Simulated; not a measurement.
CaAs2Pd2: the effect of functional

The system is CaAs2Pd2.

```
Pd As Ca
1.0
    -2.15490    2.15490    5.11336
     2.15490   -2.15490    5.11336
     2.15490    2.15490   -5.11336
Pd As Ca
2 2 1
Direct
  0.25000 0.75000 0.50000
  0.75000 0.25000 0.50000
  0.62025 0.62025 0.00000
  0.37975 0.37975 0.00000
  0.00000 0.00000 0.00000
```

The cell is a database's computed one.

Alike in all runs:

- Program: an electronic-structure code
- Task: projected density of states
- Potentials or basis: built-in PAW
- k mesh: 9 × 9 × 9
- Occupations: fermi-dirac, width 0.05 eV
- Spin: no spin polarisation

```csv
functional,cutoff,pressure (GPa),largest force (eV/Å)
LDA,420 eV (not typed: the program's choice for these potentials),?,?
PBEsol,420 eV (not typed: the program's choice for these potentials),-2.7,0.24
r2SCAN,500 eV (not typed: the program's choice for these potentials),-0.3,0.06
```

What does the run with functional LDA give?

Pressure -5.7 GPa; largest force 0.38 eV/Å.

Caveats: the PAW data sets come from PBE, with cores solved anew for the run's functional, which leaves a small shift of forces and pressure; the density of states is complete only up to the lowest level of the last band computed.

Run times: 3 timed runs behind this (inputs of 5 atoms) needed 41 to 68 s of wall time each, on 2 threads of Arm Neoverse V1. Launch command: `dft run input.yaml --threads 2 --pin off --max-ram 5632MiB --backend cpu --events-out ev --progress --plain --runs-dir out`. The hosts were shared, and the program was a development build.
